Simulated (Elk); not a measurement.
The system is NaCl.

```xyz
2
Lattice="3.5022 0.0000 0.0000 0.0000 3.5022 0.0000 0.0000 0.0000 3.5022" Properties=species:S:1:pos:R:3 pbc="T T T"
Cl    1.7511    1.7511    1.7511
Na    0.0000    0.0000    0.0000
```

Measurements of this composition are mostly on another form, of space group No. 225.

Base run:

| Quantity | Value |
| --- | --- |
| Program | Elk 11.2.3 (patched build) |
| Functional | LDA |
| Potentials or basis | APW+lo |
| rgkmax | 8 |
| k mesh | 8 × 8 × 8 |
| Occupations | fermi-dirac, width 0.05 eV |
| Spin | no spin polarisation |

Its results: band gap on the k mesh 3.61 eV, indirect (least direct gap 4.12 eV).

**Question.** The run is repeated on the same cell with these changes: functional from LDA to TB-mBJ. What comes out?

**Answer.** Band gap on the k mesh 7.57 eV, indirect (least direct gap 7.95 eV).

Caveats: this is a model potential without an energy functional, so only levels have meaning (some runs).

Wall times with 2 atoms in the input: LDA band structure, 10 s; TB-mBJ band structure, 45 s. They ran on 2 threads of Arm Neoverse V2. Launch command: `OMP_NUM_THREADS=2 elk`. This isn't a like-for-like benchmark. The hosts were shared with other jobs.
